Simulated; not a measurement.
**Ti: relaxing cell and atoms and elastic constants, part 1 of 2**

The task, for Ti: 2 runs in a chain (relaxing cell and atoms and elastic constants).

Method: DFT LDA, scalar-relativistic, plane waves, PAW.

**The experiment to reproduce.**

From a printed reference work, data compilation, original work of 1981, for a bulk crystal of Ti: debye temperature 426.2 ± 0.6 K.

“Impact of oxygen ordering on titanium lattice parameters”, 2024, arxiv:2402.07147 reports, for a bulk crystal of Ti at 298 K: lattice constant a 2.9536 ± 0.0001 Å; lattice constant c 4.685 ± 0.0001 Å.

How close the calculation comes is told below.

### Step 1. The starting structure

The structure is hexagonal, space group P6_3/mmc (No. 194). The conventional cell has a = 2.950 Å, b = 2.950 Å, c = 4.680 Å, α = 90.00°, β = 90.00°, γ = 120.00°. Around Ti (site symmetry -6m2) lie 12 Ti at 2.89 to 2.95 Å.

As a file:

```xyz
2
Lattice="2.9500 0.0000 0.0000 -1.4750 2.5548 0.0000 0.0000 0.0000 4.6800" Properties=species:S:1:pos:R:3 pbc="T T T"
Ti    0.0000    1.7032    1.1700
Ti    1.4750    0.8516    3.5100
```

### Step 2. Relaxing cell and atoms: Ti, no spin

input.yaml reads:

```yaml
crystal:
  lattice:
    - [2.95, 0.0, 0.0]
    - [-1.475, 2.55477494, 0.0]
    - [0.0, 0.0, 4.68]
  atoms:
    - { symbol: Ti, position: [0.3333333333, 0.6666666667, 0.25] }
    - { symbol: Ti, position: [0.6666666667, 0.3333333333, 0.75] }
scf:
  occupations: { method: gaussian, width: 0.1 }
output:
  forces: true
  stress: true
  eigenvalues: true
  write_density: true
  write_potential: true
  elf: true
  volumetric_format: npy
kpoints:
  mp_grid: { grid: [33, 33, 18] }
hamiltonian:
  xc: lda
relax:
  f_tol: 0.003
  max_steps: 60
  cell: { stress_tol: 0.02 }
```

Command:

```
> dft run input.yaml --threads 8 --pin off --max-ram 24576MiB --backend cpu --events-out ev --progress --plain --runs-dir out
```

Output:

```text
Warning: RAYON_NUM_THREADS=8 ignored (pool sized by the plan → 8); use --threads N
Engine: dft, x86_64-unknown-linux-gnu
Pseudopotentials: kind: paw
Pseudopotential: Ti, paw, valence charge 12, recommended cutoff 420 eV (normal), Ti.paw
Functional definition: SPW92
  exchange = slater_x
  correlation = pw_c
Crystal: 2 atoms, lattice volume = 35.271 Å³
Basis set: ecut = 420 eV, 687 PW (Γ)
Bands: 16, of which v1, the nominal top of the filled ones, is band 12 counted from 1 (11 counted from 0)
Symmetry: 24 space group operations
Space group: P63/mmc (ITA 194), of the structure as read, at distance tolerance 3.3e-5 Å
k-points: 1080 of 19602
Non-local potential: Ti, projectors of the file, l = 0: 3, l = 1: 2, l = 2: 3, l = 3: 1
PAW form: soft (Blöchl's): semilocal exchange-correlation on the pseudo side does not see the compensation charge
PAW frozen core: Ti, regenerated for the run's functional, and the local potential with it (the file was generated under x = pbe(κ = 0.804, μ = 0.2195149727645171), c = pbe(β = 0.06672455060314922))
PAW one-centre angular grid: Ti, 590 points (default); XC on 64 Gauss nodes
Initial density: superposition of atomic densities (neutral atoms: chi_scale 0, normalization atom), corrected by the library's trained network
Initial wavefunctions: pseudopotential atomic-orbital guess
Functional: x = slater, c = lda
SCF iter   1: F=—  HF=-4900.508667 eV  |F-HF|=—  |Δ(HF+E_count)|=         —  Δρ=6.73e-3  dr2=6.85e-3  ethr=1.77e-3  ⟨swp⟩=3.8  Hψ=70523  notcnv=0
preconditioner: auto → none  [metal: Δε(μ)=0.002 eV  Ē_g=2.763 eV  σ=0.100 eV  W_gap=0.01  n_scr=8 (ndim 8)  ℏωp=17.7 eV  f_vac=0.000  D(μ)=2.03/eV (n_scr^D=22)  sad-step TF]
SCF iter   2: F=—  HF=-4900.506962 eV  |F-HF|=—  |Δ(HF+E_count)|=   1.70e-3  Δρ=3.18e-3  dr2=1.39e-3  ethr=2.86e-5  ⟨swp⟩=1.2  Hψ=27169  notcnv=0
SCF iter   3: F=—  HF=-4900.506941 eV  |F-HF|=—  |Δ(HF+E_count)|=   2.13e-5  Δρ=4.81e-4  dr2=3.02e-5  ethr=5.79e-6  ⟨swp⟩=2.7  Hψ=29057  notcnv=0
SCF iter   4: F=—  HF=-4900.506949 eV  |F-HF|=—  |Δ(HF+E_count)|=   8.25e-6  Δρ=7.70e-5  dr2=1.86e-6  ethr=1.26e-7  ⟨swp⟩=2.2  Hψ=23472  notcnv=0
iter 5 did not close the SCF: its close was put off for the readings that it lacked (scf_convergence_deferred on its scf_iter line)
SCF iter   5: F=-4900.506948 eV  HF=-4900.506948 eV  |F-HF|=1.67e-8  |Δ(HF+E_count)|=   5.68e-7  Δρ=7.14e-6  dr2=1.14e-8  ethr=7.76e-9  ⟨swp⟩=3.0  Hψ=32000  notcnv=0
SCF iter   6: F=-4900.506948 eV  HF=-4900.506948 eV  |F-HF|=3.27e-11  |Δ(HF+E_count)|=   1.87e-8  Δρ=5.86e-7  dr2=5.58e-11  ethr=4.75e-11  ⟨swp⟩=4.1  Hψ=84040  notcnv=0
SCF 1 converged in 6 iterations: F = -4900.506948 eV  dr2 = 5.58e-11
relax step   1: F+E_penalty+E_count = -4900.50694837 eV  Δ(F+E_penalty+E_count) = +0.000e0 eV  max|allowed force component| = 2.868e-16 eV/Å  Δτ_max = 0.0000 Å  P = -9.830 GPa  Ω = 35.271 Å³  (6 SCF iters, dr2 threshold 1.00e-7 eV, accepted)
Crystal: 2 atoms, lattice volume = 30.428 Å³
Basis set: ecut = 420 eV, 603 PW (Γ)
Initial density: handed on by an earlier stage of this run
Initial wavefunctions: those handed on with the density
iter 1 solved again at ethr=3.51e-5 eV; its pass at ethr=3.10e-3 eV (dr2=8.42e-3 eV) is discarded
SCF iter   1: F=—  HF=-4900.566101 eV  |F-HF|=—  |Δ(HF+E_count)|=         —  Δρ=5.54e-3  dr2=8.72e-3  ethr=3.51e-5  ⟨swp⟩=1.0  Hψ=117636  notcnv=0
preconditioner: auto → none  [metal: Δε(μ)=0.002 eV  Ē_g=3.146 eV  σ=0.100 eV  W_gap=0.01  n_scr=8 (ndim 8)  ℏωp=19.0 eV  f_vac=0.000  D(μ)=1.82/eV (n_scr^D=22)]
SCF iter   2: F=—  HF=-4900.565286 eV  |F-HF|=—  |Δ(HF+E_count)|=   8.15e-4  Δρ=1.91e-3  dr2=4.31e-4  ethr=3.51e-5  ⟨swp⟩=2.7  Hψ=28642  notcnv=0
SCF iter   3: F=—  HF=-4900.565924 eV  |F-HF|=—  |Δ(HF+E_count)|=   6.38e-4  Δρ=5.38e-4  dr2=3.20e-5  ethr=1.80e-6  ⟨swp⟩=2.0  Hψ=21161  notcnv=0
SCF iter   4: F=—  HF=-4900.566037 eV  |F-HF|=—  |Δ(HF+E_count)|=   1.13e-4  Δρ=6.04e-5  dr2=1.03e-6  ethr=1.33e-7  ⟨swp⟩=2.0  Hψ=21470  notcnv=0
iter 5 did not close the SCF: its close was put off for the readings that it lacked (scf_convergence_deferred on its scf_iter line)
SCF iter   5: F=-4900.566037 eV  HF=-4900.566037 eV  |F-HF|=6.11e-9  |Δ(HF+E_count)|=   1.08e-7  Δρ=6.38e-6  dr2=7.09e-9  ethr=4.29e-9  ⟨swp⟩=2.0  Hψ=21183  notcnv=0
SCF iter   6: F=-4900.566037 eV  HF=-4900.566037 eV  |F-HF|=5.64e-11  |Δ(HF+E_count)|=   3.52e-9  Δρ=6.59e-7  dr2=2.97e-11  ethr=2.96e-11  ⟨swp⟩=3.8  Hψ=82301  notcnv=0
SCF 2 converged in 6 iterations: F = -4900.566037 eV  dr2 = 2.97e-11
relax step   2: F+E_penalty+E_count = -4900.56603661 eV  Δ(F+E_penalty+E_count) = -5.909e-2 eV  max|allowed force component| = 5.181e-16 eV/Å  Δτ_max = 0.0000 Å  P = +7.958 GPa  Ω = 30.428 Å³  energy of the carried Pulay correction = +1.097e-3 eV  (6 SCF iters, dr2 threshold 2.00e-7 eV, accepted)
Crystal: 2 atoms, lattice volume = 32.421 Å³
Basis set: ecut = 420 eV, 627 PW (Γ)
iter 1 solved again at ethr=5.74e-6 eV; its pass at ethr=3.10e-3 eV (dr2=1.38e-3 eV) is discarded
SCF iter   1: F=—  HF=-4900.607376 eV  |F-HF|=—  |Δ(HF+E_count)|=         —  Δρ=2.17e-3  dr2=1.43e-3  ethr=5.74e-6  ⟨swp⟩=1.1  Hψ=116658  notcnv=0
preconditioner: auto → none  [metal: Δε(μ)=0.002 eV  Ē_g=2.945 eV  σ=0.100 eV  W_gap=0.01  n_scr=8 (ndim 8)  ℏωp=18.4 eV  f_vac=0.000  D(μ)=1.97/eV (n_scr^D=22)]
SCF iter   2: F=—  HF=-4900.607396 eV  |F-HF|=—  |Δ(HF+E_count)|=   1.97e-5  Δρ=8.36e-4  dr2=8.64e-5  ethr=5.74e-6  ⟨swp⟩=2.2  Hψ=22907  notcnv=0
SCF iter   3: F=—  HF=-4900.607544 eV  |F-HF|=—  |Δ(HF+E_count)|=   1.48e-4  Δρ=2.08e-4  dr2=5.57e-6  ethr=3.60e-7  ⟨swp⟩=2.1  Hψ=22134  notcnv=0
iter 4 did not close the SCF: its close was put off for the readings that it lacked (scf_convergence_deferred on its scf_iter line)
SCF iter   4: F=-4900.607564 eV  HF=-4900.607564 eV  |F-HF|=7.38e-8  |Δ(HF+E_count)|=   2.09e-5  Δρ=2.43e-5  dr2=1.77e-7  ethr=2.32e-8  ⟨swp⟩=2.0  Hψ=21762  notcnv=0
iter 5 did not close the SCF: its close was put off for the readings that it lacked (scf_convergence_deferred on its scf_iter line)
SCF iter   5: F=-4900.607564 eV  HF=-4900.607564 eV  |F-HF|=1.27e-9  |Δ(HF+E_count)|=   4.06e-8  Δρ=2.81e-6  dr2=1.53e-9  ethr=7.39e-10  ⟨swp⟩=2.0  Hψ=21049  notcnv=0
SCF iter   6: F=-4900.607564 eV  HF=-4900.607564 eV  |F-HF|=1.09e-11  |Δ(HF+E_count)|=  7.20e-10  Δρ=2.97e-7  dr2=7.54e-12  ethr=6.37e-12  ⟨swp⟩=3.3  Hψ=79109  notcnv=0
SCF 3 converged in 6 iterations: F = -4900.607564 eV  dr2 = 7.54e-12
relax step   3: F+E_penalty+E_count = -4900.60756443 eV  Δ(F+E_penalty+E_count) = -4.153e-2 eV  max|allowed force component| = 2.683e-16 eV/Å  Δτ_max = 0.0000 Å  P = -0.818 GPa  Ω = 32.421 Å³  energy of the carried Pulay correction = +6.261e-4 eV  (6 SCF iters, dr2 threshold 2.00e-7 eV, accepted)
[... 14 lines left out ...]
relax step   4: F+E_penalty+E_count = -4900.60816665 eV  Δ(F+E_penalty+E_count) = -6.022e-4 eV  max|allowed force component| = 2.035e-16 eV/Å  Δτ_max = 0.0000 Å  P = -0.059 GPa  Ω = 32.226 Å³  energy of the carried Pulay correction = +6.708e-4 eV  (6 SCF iters, dr2 threshold 2.00e-7 eV, accepted)
[... 14 lines left out ...]
relax step   5: F+E_penalty+E_count = -4900.60818051 eV  Δ(F+E_penalty+E_count) = -1.385e-5 eV  max|allowed force component| = 2.776e-16 eV/Å  Δτ_max = 0.0000 Å  P = +0.006 GPa  Ω = 32.210 Å³  energy of the carried Pulay correction = +6.743e-4 eV  (6 SCF iters, accepted)
[... 14 lines left out ...]
relax step   6: F+E_penalty+E_count = -4900.60818195 eV  Δ(F+E_penalty+E_count) = -1.448e-6 eV  max|allowed force component| = 3.701e-16 eV/Å  Δτ_max = 0.0000 Å  P = -0.000 GPa  Ω = 32.212 Å³  energy of the carried Pulay correction = +6.738e-4 eV  (7 SCF iters, accepted)
[... 16 lines left out ...]
relax step   7: F+E_penalty+E_count = -4900.60782770 eV  Δ(F+E_penalty+E_count) = +3.543e-4 eV  max|allowed force component| = 3.238e-16 eV/Å  Δτ_max = 0.0000 Å  P = -0.025 GPa  Ω = 32.212 Å³  stress off target by 2.65e-2 GPa  SCF on the basis re-selected at this cell (its energy is not comparable with the rows above)  (9 SCF iters)
[... 15 lines left out ...]
relax step   8: F+E_penalty+E_count = -4900.60782968 eV  Δ(F+E_penalty+E_count) = -1.981e-6 eV  max|allowed force component| = 6.106e-16 eV/Å  Δτ_max = 0.0000 Å  P = +0.000 GPa  Ω = 32.206 Å³  energy of the carried Pulay correction = +1.472e-6 eV  (6 SCF iters, accepted)
iter 1 solved again at ethr=3.14e-10 eV; its pass at ethr=3.10e-3 eV (dr2=7.54e-8 eV) is discarded
SCF iter   1: F=—  HF=-4900.607828 eV  |F-HF|=—  |Δ(HF+E_count)|=         —  Δρ=1.80e-7  dr2=9.45e-13  ethr=3.14e-10  ⟨swp⟩=3.0  Hψ=122420  notcnv=0
iter 2 did not close the SCF: its close was put off for the readings that it lacked (scf_convergence_deferred on its scf_iter line)
SCF iter   2: F=-4900.607828 eV  HF=-4900.607828 eV  |F-HF|=9.09e-13  |Δ(HF+E_count)|=  6.37e-12  Δρ=9.68e-8  dr2=6.42e-13  ethr=1.00e-12  ⟨swp⟩=1.3  Hψ=17720  notcnv=0
iter 3 did not close the SCF: its close was put off for the readings that it lacked (scf_convergence_deferred on its scf_iter line)
SCF iter   3: F=-4900.607828 eV  HF=-4900.607828 eV  |F-HF|=9.09e-13  |Δ(HF+E_count)|=  9.09e-13  Δρ=2.69e-8  dr2=1.96e-13  ethr=1.00e-12  ⟨swp⟩=1.0  Hψ=17280  notcnv=0
iter 4 did not close the SCF: its close was put off for the readings that it lacked (scf_convergence_deferred on its scf_iter line)
SCF iter   4: F=-4900.607828 eV  HF=-4900.607828 eV  |F-HF|=9.09e-13  |Δ(HF+E_count)|=  9.09e-13  Δρ=3.10e-9  dr2=1.62e-15  ethr=1.00e-12  ⟨swp⟩=1.0  Hψ=17280  notcnv=0
iter 5 did not close the SCF: its close was put off for the readings that it lacked (scf_convergence_deferred on its scf_iter line)
SCF iter   5: F=-4900.607828 eV  HF=-4900.607828 eV  |F-HF|=0.00e0  |Δ(HF+E_count)|=  9.09e-13  Δρ=1.19e-9  dr2=3.06e-16  ethr=1.00e-12  ⟨swp⟩=1.0  Hψ=17280  notcnv=0
SCF iter   6: F=-4900.607828 eV  HF=-4900.607828 eV  |F-HF|=1.82e-12  |Δ(HF+E_count)|=  1.82e-12  Δρ=2.65e-10  dr2=1.18e-17  ethr=1.00e-12  ⟨swp⟩=1.0  Hψ=38926  notcnv=0
SCF 9 converged in 6 iterations: F = -4900.607828 eV  dr2 = 1.18e-17
relax step   9: F+E_penalty+E_count = -4900.60782828 eV  Δ(F+E_penalty+E_count) = +1.405e-6 eV  max|allowed force component| = 6.661e-16 eV/Å  Δτ_max = 0.0000 Å  P = +0.000 GPa  Ω = 32.206 Å³  stress off target by 4.78e-4 GPa  SCF on the basis re-selected at this cell (its energy is not comparable with the rows above)  (6 SCF iters)
basis re-selected at this cell: Δ(F+E_penalty+E_count) = +1.405e-6 eV, ΔP = -0.000 GPa vs the last step (what re-selecting the basis moved, of the pressure what is left beyond the Pulay correction that the steps carried, after the strain that the cell walked since its last selection, with what the two solves' SCF thresholds leave and, on support functions, any second-order correction that the steps lacked; it is no measure of the basis error at this ecutwfc). This SCF's stress stands 4.78e-4 GPa from its target on what of the cell is left free (relax.cell.stress_tol is 2.00e-2 GPa) and its largest allowed force component is 6.66e-16 eV/Å (relax.f_tol is 3.00e-3 eV/Å): within both
SCF converged after 6 iterations
Free energy (F): -4900.607828 eV
Harris-Foulkes:  -4900.607828 eV  (|F-HF|=1.82e-12)
Internal energy: -4900.598175 eV  (E = F + TS)
E sigma→0 (E₀):  -4900.603001 eV
Entropy (-TS):   -0.009654 eV (-4.827 meV/atom)
Fermi energy:    14.298596 eV
--- Per-component energies (eV) ---
  E_band       = -285.762236
  E_kinetic    = 548.284969
  E_local      = -1550.148068  (includes V_loc(G=0)·N_el)
  E_nonlocal   = 24.457652
  E_hartree    = 640.253425
  E_xc         = -194.344679
  E_vxc        = -244.619408  (∫ρ·V_xc dr)
  E_paw        = -1998.531884  (= ΣΔE_a)
  E_vpaw       = -344.244436  (= ΣTr[D̂ρ^β])
  E_aug_tail   = 0.000204  (compensation charges beyond the density's cutoff)
  E_ewald      = -2371.221695
  E_core_change = 0.651901  (= ΣΔE_core)
  E_smearing   = -0.009654  (= −TS)
  E_closure    = 0.000000  (closes the sum)
  Σ components = -4900.607828   (vs F -4900.607828, Δ=0.00e0)
--- Forces (eV/Å), atoms counted from 1 ---
  atom   1  Ti     0.00000000     0.00000000     0.00000000
  atom   2  Ti     0.00000000    -0.00000000    -0.00000000
  max |Σ_I F_I| component: 1.11e-16 eV/Å
--- Stress (GPa, compression-positive) ---
        0.000478      -0.000000      -0.000000
        0.000000       0.000478       0.000000
       -0.000000       0.000000      -0.000073
  P = ⅓ Tr σ = 0.0003 GPa (0.003 kbar)
--- Band table (eV; the first three rows and the last of 1080) ---
  k-point 0: bands = ["-41.8354", "-41.6389", "-18.8515", "-18.0187", "-18.0187", "-17.9186", "-17.8879", "-17.8879", "8.0218", "11.4268", "15.0748", "15.0748", "15.2226", "15.3906", "15.6347", "15.6347"]
  k-point 1: bands = ["-41.8339", "-41.6404", "-18.8448", "-18.0177", "-18.0177", "-17.9261", "-17.8889", "-17.8889", "8.0500", "11.4195", "15.0582", "15.0582", "15.2065", "15.3338", "15.6179", "15.6179"]
  k-point 2: bands = ["-41.8296", "-41.6449", "-18.8247", "-18.0148", "-18.0148", "-17.9482", "-17.8919", "-17.8919", "8.1342", "11.3946", "15.0168", "15.0168", "15.1590", "15.1781", "15.5699", "15.5699"]
  k-point 1079: bands = ["-41.6216", "-41.6216", "-18.6132", "-18.6132", "-18.3771", "-18.3771", "-18.0464", "-18.0464", "12.9561", "12.9561", "13.0893", "13.0893", "14.1421", "14.1421", "16.0716", "16.0716"]
--- Relaxed structure (7 steps of the walk, 7 accepted, 2 SCFs on fresh bases) ---
  F+E_penalty+E_count = -4900.60782828 eV   max|allowed force component| = 6.661e-16 eV/Å   (the final SCF, on the basis selected at the relaxed cell)
  cell:  # Å, volume = 32.2057 Å³
    - [2.8641495460471775, -1.6194158886407173e-33, 0.0]
    - [-1.4320747730235888, 2.4804262671145234, 3.8758480469819544e-34]
    - [0.0, 7.10002613997106e-34, 4.533266148034541]
  atoms:
    - { symbol: Ti, position: [0.3333333333333333, 0.6666666666666666, 0.25] }
    - { symbol: Ti, position: [0.6666666666666666, 0.3333333333333333, 0.7499999999999999] }
```

Run time: 28 s. Hardware: 8 threads of Intel Xeon Platinum 8488C (Sapphire Rapids), shared host; peak memory 0.91 GiB.

Relaxation path:

```
step  E - E(step 1) (eV/cell)  largest force component (eV/Å)  pressure (GPa)  volume (Å³)
   1                   0.0000                          0.0000           -9.83        35.27
   2                  -0.0591                          0.0000            7.96        30.43
   3                  -0.1006                          0.0000           -0.82        32.42
   4                  -0.1012                          0.0000           -0.06        32.23
   5                  -0.1012                          0.0000            0.01        32.21
   6                  -0.1012                          0.0000            0.00        32.21
   7                  -0.1009                          0.0000           -0.03        32.21
   8                  -0.1009                          0.0000            0.00        32.21
   9                  -0.1009                          0.0000            0.00        32.21
```

Step 1 is the start. Steps 7, 9 each repeat the geometry before them on a plane-wave basis chosen anew, so the energy can jump there without any move.

|  | before | after | change |
| --- | --- | --- | --- |
| a (Å) | 2.950 | 2.864 | -2.9 % |
| b (Å) | 2.950 | 2.864 | -2.9 % |
| c (Å) | 4.680 | 4.533 | -3.1 % |
| volume (Å³/atom) | 17.64 | 16.10 | -8.7 % |
| shortest distance (Å) | 2.894 | 2.806 | -3.1 % |
| space group (0.01 Å) | P6_3/mmc | P6_3/mmc | same |

The run keeps the 24 symmetry operations of the start, so it could not have lowered the symmetry.

Density in a lattice plane of the grid's cell (edges 2.86 and 4.53 Å, at 0.333 of the third edge), which holds Ti.

Ten even steps from ' ' (0.19 e/Å³) to '@' (9.99 e/Å³):
```
                                
                  ..::::....    
              ..::==++++==--..  
              ::==##%%@@##++::  
              ::++%%@@@@@@**--..
              ::==##%%@@%%++::  
              ..::==++**==--..  
                  ..::::....    
                                
                                
                                
                                
                                
                                
                                
                                
                                
                                
                                
                                
```
Columns run along the first of these edges and rows up along the second, over one cell in 16 and 20 even steps from the bottom left corner. Atoms in the plane (fractional): Ti at (0.67, 0.75).

ELF in the same plane.

Ten even steps from '0' (0.04) to '9' (0.69):
```
2466532112333211
1355421246787531
1244212578878863
1133214786324885
2122124884002796
1133214786324885
1244212578888863
1355421246887531
2466532123343211
3444433222232223
2222223455665543
1111112367898642
1122111358998631
1233321247998531
2344421247998521
1233321247998631
1122111358998631
1111112367898642
2222223455665543
3444443222222223
```
Columns run along the first of these edges and rows up along the second, over one cell in 16 and 20 even steps from the bottom left corner. Atoms in the plane (fractional): Ti at (0.67, 0.75).

Both are smooth fields of the valence electrons: close to the nuclei they are not physical.

The highest ELF values outside the cores: 0.76 between the atoms, 2.0 Å from Ti.

(Continued in part 2 of 2.)
